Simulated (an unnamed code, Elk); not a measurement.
**Where the states of GdTe lie**

Space group Fm-3m (No. 225). a = 6.226 Å, b = 6.226 Å, c = 6.226 Å, α = 90.00°, β = 90.00°, γ = 90.00°
```tsv
atom	site	symmetry	x	y	z
Gd	4a	m-3m	0.0000	0.0000	0.0000
Te	4b	m-3m	0.5000	0.0000	0.0000
```

The runs use the primitive cell with vectors (0.000, 3.113, 3.113), (3.113, 0.000, 3.113), (3.113, 3.113, 0.000) Å, to which the k mesh refers.

Symmetry: Fm-3m, No. 225, cubic system. Conventional cell: a = 6.226 Å, b = 6.226 Å, c = 6.226 Å, α = 90.00°, β = 90.00°, γ = 90.00°. Gd (site symmetry m-3m) has 6 Te at 3.11 Å as nearest neighbours. Te (site symmetry m-3m) is surrounded by 6 Gd at 3.11 Å.

Structure from Materials Project entry mp-574283 (possibly hypothetical), not relaxed further.

Semilocal functionals without a Hubbard term describe localised f shells poorly; where the shell is localised, the real material differs.

Runs of this kind can end on a higher state of the open shell or of the magnetic order, so this needn't be the ground state of the method.

Spin–orbit coupling is left out, though it moves levels of the heavy atoms by tenths of an eV or more.

These are results of DFT, PBE, all-electron APW+lo, Dirac cores, scalar-relativistic bands in Elk 11.2.3 with local patches, not measurements.

The runs use a Γ-centred 8×8×8 k mesh, Fermi–Dirac smearing of 0.0816 eV, R·Kmax = 8 on the mean sphere radius, lmax = 10, spin-polarised from start moments Gd1 up, ending with a cell moment of 6.73 μB; the unnamed code's LAPW agrees with Elk's plain run of this crystal in finding no gap and within 0.2 μB a magnetic atom in the moment (where the two part, Elk's levels and gaps are left out).

States per eV and cell, averaged over 0.4 eV, from -5.9 to 5.9 eV, with energies (bin centres) from the Fermi level; empty bins are left out. The partial columns, the largest 3 alone, are parts inside the muffin-tin spheres by angular momentum, or the part between the spheres (interstitial), summed over atoms of an element and both spins.

```tsv
E (eV)	spin-up	spin-down	Gd f	interstitial	Gd d
-5.8	0.14	0.04	0.00	0.09	0.01
-5.4	0.70	0.32	0.07	0.49	0.04
-5.0	1.21	0.84	0.30	0.89	0.08
-4.7	11.52	0.91	10.58	0.94	0.08
-4.3	7.21	0.51	6.43	0.63	0.07
-3.9	1.77	1.50	0.28	1.27	0.30
-3.5	1.84	2.22	0.23	1.57	0.39
-3.1	1.00	1.06	0.13	0.78	0.16
-2.7	0.41	0.33	0.05	0.27	0.05
-2.3	0.13	0.06	0.02	0.06	0.01
-2.0	0.02	0.00	0.00	0.01	0.00
-1.6	0.01	0.00	0.00	0.01	0.00
-1.2	0.08	0.02	0.00	0.05	0.03
-0.8	0.19	0.15	0.02	0.18	0.10
-0.4	0.31	0.50	0.18	0.35	0.20
0.0	0.49	4.74	4.11	0.66	0.33
0.4	0.66	11.00	10.43	0.69	0.38
0.7	0.86	2.57	2.26	0.55	0.47
1.1	0.86	0.84	0.33	0.61	0.58
1.5	1.40	0.98	0.21	0.88	0.99
1.9	2.12	0.88	0.10	1.10	1.42
2.3	1.62	1.32	0.07	1.07	1.35
2.7	1.43	1.93	0.07	1.19	1.59
3.1	1.45	1.71	0.05	1.10	1.54
3.4	0.98	1.32	0.04	0.85	1.01
3.8	0.79	1.79	0.04	0.95	1.13
4.2	0.52	1.14	0.03	0.67	0.58
4.6	0.79	0.71	0.02	0.64	0.42
5.0	0.76	0.67	0.02	0.64	0.35
5.4	0.21	0.86	0.02	0.49	0.24
5.8	0.12	0.50	0.01	0.28	0.15
```

(1) Which of the resolved shells contributes most within 0.3 eV of the Fermi level?

(2) Where is the centre of the filled Gd f states between -15 eV and the top of the filled states?

## Answers

(1) Gd f, with 84 % of all states there; Gd d follows with 5 %.

(2) -4.35 eV from the Fermi level.

Wall times with 2 atoms in the input: unnamed code, 75 s on one thread (processor not recorded). The times give a sense of scale. Some hosts were shared, so the times are rough. The unnamed code was a development build.
